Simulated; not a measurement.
# SnAs (Fm-3m): notebook

The runs below take SnAs through phonons, optical spectrum, band structure, with PBE, BLYP+D3(BJ), revPBE.

Everything below comes from runs of the program. Logs are shortened: lines on timing, memory, paths and dates and some standing lists are left out, and cuts for length are marked.

### 1 Starting point

Symmetry: Fm-3m, No. 225, cubic system. The conventional cell has a = 5.681 Å, b = 5.681 Å, c = 5.681 Å, α = 90.00°, β = 90.00°, γ = 90.00°. Sn (site symmetry m-3m) is surrounded by 6 As at 2.84 Å. Around As (site symmetry m-3m) lie 6 Sn at 2.84 Å.

### 2 Phonons, PBE

The input, input.yaml:

```yaml
crystal:
  lattice:
    - [0.0, 2.8405, 2.8405]
    - [2.8405, 0.0, 2.8405]
    - [2.8405, 2.8405, 0.0]
  atoms:
    - { symbol: Sn, position: [0.0, 0.0, 0.0] }
    - { symbol: As, position: [0.5, 0.5, 0.5] }
kpoints:
  mp_grid: { grid: [6, 6, 6] }
scf:
  occupations: { method: fermi_dirac, width: 0.05 }
hamiltonian:
  xc: pbe
  pseudopotentials: { kind: all_electron, lapw: { basis_error: 0.001 } }
output: {}
phonons:
  method: fd
  supercell: [1, 1, 1]
```

Potentials or basis: all-electron LAPW, scalar-relativistic.

Run with:

```console
> dft run input.yaml --threads 1 --pin off --max-ram 3072MiB --backend cpu --events-out ev --progress --plain --runs-dir out
```

The log of the run:

```text
Warning: RAYON_NUM_THREADS=1 ignored (pool sized by the plan → 1); use --threads N
LAPW: plane waves up to 8.043 Å⁻¹, error target 1.0e-3 eV per atom; small_component_spin mean_spin; As in spheres of 1.332 Å, 23 of its electrons in bands, Dirac shells []; Sn in spheres of 1.423 Å, 22 of its electrons in bands, Dirac shells [] (how accurate: hamiltonian.pseudopotentials.lapw.basis_error, Limitations)
Engine: dft, aarch64-unknown-linux-gnu
Pseudopotentials: kind: all_electron
Pseudopotential: Sn, LAPW, valence charge 22, lapw/all_electron/scalar/gaussian/Sn, Koelling and Harmon's equation, gaussian nucleus
Pseudopotential: As, LAPW, valence charge 23, lapw/all_electron/scalar/gaussian/As, Koelling and Harmon's equation, gaussian nucleus
Functional definition: PBE
  parameter kappa = 0.804
  parameter beta = 0.06672455060314922
  exchange = pbe_x(kappa = kappa, mu = beta*pi^2/3)
  correlation = pbe_c(beta = beta)
Crystal: 2 atoms, lattice volume = 45.837 Å³
Basis set: ecut = 246.46468663647883 eV, 411 PW (Γ), exchange–correlation at level 2
Bands: 27, of which v1, the nominal top of the filled ones, is band 23 counted from 1 (22 counted from 0)
Symmetry: 48 space group operations
k-points: 16 of 216
Non-local potential: Sn, projectors of the file, none
Non-local potential: As, projectors of the file, none
Initial density: superposition of atomic densities (chi_scale 0.1, normalization cell, long waves kept (reshape's long-wave potential 0.00 eV rms))
Initial wavefunctions: plane waves of lowest kinetic energy (no species holds an atomic orbital)
Functional: x = pbe(κ = 0.804, μ = 0.2195149727645171), c = pbe(β = 0.06672455060314922)
iter 1 solved again at ethr=7.41e-4 eV; its pass at ethr=1.00e-1 eV (dr2=3.33e-1 eV) is discarded
SCF iter   1: F=—  HF=-229613.493678 eV  |F-HF|=—  |Δ(HF+E_count)|=         —  Δρ=2.03e-2  dr2=3.34e-1  ethr=7.41e-4  ⟨swp⟩=2.2  Hψ=2751  notcnv=0
preconditioner: auto → none  [insulator: Δε(μ)=0.251 eV  Ē_g=18.147 eV  σ=0.050 eV  W_gap=0.82  n_scr=14 (ndim 8)  ℏωp=23.9 eV  f_vac=0.000  D(μ)=0.83/eV (n_scr^D=0)  ε∞_Penn≈2.7]
iter 2 solved again at ethr=2.74e-5 eV; its pass at ethr=7.41e-4 eV (dr2=1.23e-2 eV) is discarded
SCF iter   2: F=—  HF=-229613.401392 eV  |F-HF|=—  |Δ(HF+E_count)|=   9.23e-2  Δρ=6.20e-3  dr2=1.24e-2  ethr=2.74e-5  ⟨swp⟩=2.0  Hψ=2219  notcnv=0
SCF iter   3: F=—  HF=-229613.398031 eV  |F-HF|=—  |Δ(HF+E_count)|=   3.36e-3  Δρ=3.59e-3  dr2=5.71e-3  ethr=2.74e-5  ⟨swp⟩=2.0  Hψ=1267  notcnv=0
SCF iter   4: F=—  HF=-229613.399206 eV  |F-HF|=—  |Δ(HF+E_count)|=   1.18e-3  Δρ=1.53e-3  dr2=1.03e-3  ethr=1.27e-5  ⟨swp⟩=2.0  Hψ=1258  notcnv=0
SCF iter   5: F=—  HF=-229613.399075 eV  |F-HF|=—  |Δ(HF+E_count)|=   1.31e-4  Δρ=3.58e-4  dr2=5.86e-5  ethr=2.29e-6  ⟨swp⟩=2.0  Hψ=1258  notcnv=0
SCF iter   6: F=—  HF=-229613.399086 eV  |F-HF|=—  |Δ(HF+E_count)|=   1.05e-5  Δρ=5.19e-5  dr2=1.38e-6  ethr=1.30e-7  ⟨swp⟩=2.2  Hψ=1261  notcnv=0
SCF iter   7: F=—  HF=-229613.399087 eV  |F-HF|=—  |Δ(HF+E_count)|=   1.12e-6  Δρ=6.02e-6  dr2=1.43e-8  ethr=3.07e-9  ⟨swp⟩=3.0  Hψ=1300  notcnv=0
SCF iter   8: F=-229613.399087 eV  HF=-229613.399087 eV  |F-HF|=7.86e-10  |Δ(HF+E_count)|=   3.30e-8  Δρ=1.35e-6  dr2=7.00e-10  ethr=3.17e-11  ⟨swp⟩=3.0  Hψ=1330  notcnv=0
SCF 1 converged in 8 iterations: F = -229613.399087 eV  dr2 = 7.00e-10
Symmetry: 8 space group operations
k-points: 30 of 216 (time reversal used)
Initial density: handed on by an earlier stage of this run
Initial wavefunctions: plane waves of lowest kinetic energy (no species holds an atomic orbital; no wavefunctions were taken with the density)
iter 1 solved again at ethr=1.41e-7 eV; its pass at ethr=1.00e-1 eV (dr2=6.34e-5 eV) is discarded
SCF iter   1: F=—  HF=-229613.398989 eV  |F-HF|=—  |Δ(HF+E_count)|=         —  Δρ=3.26e-4  dr2=5.48e-5  ethr=1.41e-7  ⟨swp⟩=5.1  Hψ=6820  notcnv=0
preconditioner: auto → none  [insulator: Δε(μ)=0.215 eV  Ē_g=18.518 eV  σ=0.050 eV  W_gap=0.79  n_scr=14 (ndim 8)  ℏωp=23.9 eV  f_vac=0.028  D(μ)=0.72/eV (n_scr^D=0)  ε∞_Penn≈2.7]
iter 2 solved again at ethr=1.15e-8 eV; its pass at ethr=1.22e-7 eV (dr2=5.16e-6 eV) is discarded
SCF iter   2: F=—  HF=-229613.398982 eV  |F-HF|=—  |Δ(HF+E_count)|=   7.42e-6  Δρ=1.35e-4  dr2=5.15e-6  ethr=1.15e-8  ⟨swp⟩=2.0  Hψ=4028  notcnv=0
SCF iter   3: F=—  HF=-229613.398983 eV  |F-HF|=—  |Δ(HF+E_count)|=   1.19e-6  Δρ=4.40e-5  dr2=6.92e-7  ethr=1.14e-8  ⟨swp⟩=2.0  Hψ=2359  notcnv=0
SCF iter   4: F=—  HF=-229613.398983 eV  |F-HF|=—  |Δ(HF+E_count)|=   1.47e-7  Δρ=4.38e-6  dr2=8.40e-9  ethr=1.54e-9  ⟨swp⟩=2.0  Hψ=2359  notcnv=0
SCF iter   5: F=-229613.398983 eV  HF=-229613.398983 eV  |F-HF|=1.46e-10  |Δ(HF+E_count)|=   2.62e-9  Δρ=8.55e-7  dr2=2.55e-10  ethr=1.87e-11  ⟨swp⟩=2.6  Hψ=2391  notcnv=0
SCF 2 converged in 5 iterations: F = -229613.398983 eV  dr2 = 2.55e-10
iter 1 solved again at ethr=2.84e-7 eV; its pass at ethr=1.00e-1 eV (dr2=1.28e-4 eV) is discarded
SCF iter   1: F=—  HF=-229613.399013 eV  |F-HF|=—  |Δ(HF+E_count)|=         —  Δρ=4.11e-4  dr2=1.19e-4  ethr=2.84e-7  ⟨swp⟩=4.8  Hψ=6673  notcnv=0
preconditioner: auto → none  [insulator: Δε(μ)=0.215 eV  Ē_g=18.518 eV  σ=0.050 eV  W_gap=0.79  n_scr=14 (ndim 8)  ℏωp=23.9 eV  f_vac=0.029  D(μ)=0.72/eV (n_scr^D=0)  ε∞_Penn≈2.7]
iter 2 solved again at ethr=1.65e-8 eV; its pass at ethr=2.65e-7 eV (dr2=7.40e-6 eV) is discarded
SCF iter   2: F=—  HF=-229613.398983 eV  |F-HF|=—  |Δ(HF+E_count)|=   3.02e-5  Δρ=1.51e-4  dr2=7.39e-6  ethr=1.65e-8  ⟨swp⟩=2.0  Hψ=4028  notcnv=0
SCF iter   3: F=—  HF=-229613.398983 eV  |F-HF|=—  |Δ(HF+E_count)|=   1.73e-7  Δρ=5.70e-5  dr2=1.11e-6  ethr=1.64e-8  ⟨swp⟩=2.0  Hψ=2359  notcnv=0
SCF iter   4: F=—  HF=-229613.398983 eV  |F-HF|=—  |Δ(HF+E_count)|=   2.01e-7  Δρ=7.12e-6  dr2=2.24e-8  ethr=2.47e-9  ⟨swp⟩=2.0  Hψ=2359  notcnv=0
SCF iter   5: F=-229613.398983 eV  HF=-229613.398983 eV  |F-HF|=3.20e-10  |Δ(HF+E_count)|=   1.98e-9  Δρ=1.30e-6  dr2=4.92e-10  ethr=4.98e-11  ⟨swp⟩=2.0  Hψ=2359  notcnv=0
SCF 3 converged in 5 iterations: F = -229613.398983 eV  dr2 = 4.92e-10
SCF converged after 8 iterations
Free energy (F): -229613.399087 eV
Harris-Foulkes:  -229613.399087 eV  (|F-HF|=7.86e-10)
Internal energy: -229613.392472 eV  (E = F + TS)
E sigma→0 (E₀):  -229613.395780 eV
Entropy (-TS):   -0.006615 eV (-3.307 meV/atom)
Fermi energy:    13.219569 eV
--- Per-component energies (eV) ---
  E_band       = -1925.533739
  E_kinetic    = 239683.301239
  E_xc         = -6780.767001
  E_electrostatic = -462515.926710  (all electrons and nuclei)
  E_smearing   = -0.006615  (= −TS)
  E_closure    = 0.000000  (closes the sum)
  E_atoms      = -229604.869259  (free atoms, spherical and without spin; not in F)
  Σ components = -229613.399087   (vs F -229613.399087, Δ=0.00e0)
  Basis errors (estimates in eV, not in F): energy 3.3e-4 per atom: plane waves 3.2e-4 (1.8e-4 summed), levels above the bands 1.1e-56, relativity 5.6e-8, radial functions 1.3e-5, core shells 2.6e-8; eigenvalues (radial functions only) 7.4e-7; not estimated: angular momenta, meshes, grids; target (lapw.basis_error) 1.0e-3; muffin-tin radii As 1.332 Å, Sn 1.423 Å
--- Forces (eV/Å), atoms counted from 1 ---
  atom   1  Sn     0.00000000     0.00000000     0.00000000
  atom   2  As     0.00000000    -0.00000000     0.00000000
  max |Σ_I F_I| component: 1.27e-30 eV/Å
--- Band table (eV; the first three rows and the last of 16) ---
  k-point 0: bands = ["-171.6517", "-116.0400", "-115.0239", "-115.0239", "-115.0239", "-71.8280", "-71.8280", "-71.8280", "-22.0656", "-22.0656", "-22.0592", "-22.0592", "-22.0592", "-8.0785", "-8.0785", "-8.0695", "-8.0695", "-8.0695", "0.1423", "11.0113", "12.3697", "12.3697", "12.3697", "19.1051", "19.1051", "19.1051", "19.5388"]
  k-point 1: bands = ["-171.6517", "-116.0400", "-115.0239", "-115.0239", "-115.0239", "-71.8280", "-71.8280", "-71.8280", "-22.0655", "-22.0655", "-22.0590", "-22.0589", "-22.0589", "-8.0824", "-8.0824", "-8.0686", "-8.0640", "-8.0640", "0.4799", "8.9123", "12.4130", "12.4130", "13.7803", "17.5257", "17.5257", "17.7071", "19.6509"]
  k-point 2: bands = ["-171.6517", "-116.0400", "-115.0239", "-115.0239", "-115.0239", "-71.8281", "-71.8280", "-71.8280", "-22.0652", "-22.0652", "-22.0588", "-22.0584", "-22.0584", "-8.0916", "-8.0916", "-8.0672", "-8.0517", "-8.0517", "1.4228", "6.3542", "12.6204", "12.6204", "14.3886", "15.7024", "15.7024", "16.4748", "21.1245"]
  k-point 15: bands = ["-171.6517", "-116.0400", "-115.0239", "-115.0239", "-115.0239", "-71.8281", "-71.8281", "-71.8281", "-22.0659", "-22.0648", "-22.0591", "-22.0580", "-22.0574", "-8.1226", "-8.0739", "-8.0718", "-8.0471", "-8.0342", "3.0189", "6.6791", "8.0055", "9.2158", "12.8296", "17.5667", "17.9015", "21.1775", "21.8121"]
--- Phonons: 2 displaced members + reference (amplitude 0.01 Å, Σ member SCF iterations 10) ---
  symmetry images taken by strict's conditions (phonons.symmetry_images: auto; settled by no image being taken that strict refuses)
  ASR residual: 1.100e-3 → 0.000e0 eV/Å²; symmetrization residual: 9.497e-5 eV/Å²
  largest component of a force at the reference: 1.2e-30 eV/Å
  ASR residual per site (eV/Å²): 1.32e-4 1.10e-3
  Γ frequencies (cm⁻¹): 0.00 0.00 0.00 111.02 111.02 111.02
  density of states and harmonic sums: on the 19×19×19 q-mesh, interpolated from the force constants of a 1×1×1 supercell (no non-analytic term)
  largest difference from the sums on the solved wave vectors: F 6.91e-1 eV, S 9.49e-4 and C_V 2.58e-4 eV/K
  zero-point energy: 0.028286 eV/cell   skipped modes (ω ≤ 0): 3   left out of the sums: 7.29e-5 of the cell's modes: C_V's classical limit lies that fraction below 3 k_B per atom; for a crystal, a wire or a layer, F and S can be off by more, and a phonons.interpolated_qmesh denser along its periods is the remedy for the sampling
```

Run time: 28 s. Hardware: 1 thread of Arm Neoverse V1, shared host; peak memory 0.3 GiB.

What came out:

| Quantity | Value |
| --- | --- |
| Free energy | -229613.3991 eV |
| Band gap on the k mesh | none (metal or under the smearing width) |
| Highest phonon frequency at Γ | 111 cm⁻¹ |

Phonon frequencies in cm⁻¹ (negative: imaginary):
```csv
q point,frequencies
"(0.000, 0.000, 0.000)",0 0 0 111 111 111
```

Caveat: the k mesh is thin for a metal, which can move the energy by tens of meV per atom; a metal's response needs a denser mesh.

(Continued in part 2 of 2.)
